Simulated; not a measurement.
## InSb, one cell by several methods

```
CELL_PARAMETERS angstrom
2.91900 0.00000 0.00000
0.00000 5.61800 0.00000
0.00000 0.00000 3.06600
ATOMIC_POSITIONS crystal
In 0.00000 0.00000 0.00000
Sb 0.00000 0.50000 0.75000
```

Atom numbers follow the list: In1, Sb2.

The cell comes from COD entry 1540804, which wasn't checked; take it as a given geometry. Its inner coordinates are ideal values, not refined ones.

Spin–orbit coupling is left out, though it moves levels of the heavy atoms by tenths of an eV or more.

Levels of theory: DFT, LDA, PAW with the program's default frozen-core files, scalar-relativistic; DFT, LDA, all-electron LAPW, scalar-relativistic.

For PAW: a Γ-centred 14×7×13 k mesh, Fermi–Dirac smearing of 0.08 eV, cutoff 420 eV, no spin polarisation; the PAW files were made with PBE, and the program remakes their frozen cores for this functional. LAPW targets a basis error of 1 meV/atom. The runs share mesh, smearing and spin set-up. Plane-wave (PAW) pressures include the program's estimate of the Pulay term.

Stress and pressure are positive in compression.

Levels count from the Fermi level.

PAW results:

```csv
quantity,PAW
pressure (GPa),4.52
stress xx (GPa),5.08
stress yy (GPa),6.97
stress zz (GPa),1.51
"force on In1, z (eV/Å)",0.147
"force on Sb2, z (eV/Å)",-0.147
highest filled level at Y (eV),-0.093
lowest empty level at Y (eV),0.813
highest filled level at U (eV),-3.283
lowest empty level at U (eV),0.051
highest filled level at X (eV),-1.516
lowest empty level at X (eV),3.066
```

Q: What does LAPW (all electrons) give for the same quantities?

A: 
```tsv
quantity	LAPW
pressure (GPa)	4.55
stress xx (GPa)	5.11
stress yy (GPa)	7.00
stress zz (GPa)	1.55
force on In1, z (eV/Å)	0.147
force on Sb2, z (eV/Å)	-0.147
highest filled level at Y (eV)	-0.093
lowest empty level at Y (eV)	0.814
highest filled level at U (eV)	-3.283
lowest empty level at U (eV)	0.050
highest filled level at X (eV)	-1.517
lowest empty level at X (eV)	3.068
```

Timing: of two timed runs behind this (inputs of 2 atoms), the shorter took 18 s of wall time and the longer 76 s, on one thread of Intel Xeon Platinum 8488C (Sapphire Rapids). Launch command: `dft run input.yaml --threads 1 --pin off --max-ram 2048MiB --backend cpu --events-out ev --progress --plain --runs-dir out`. The hosts were shared, and the program was a development build.
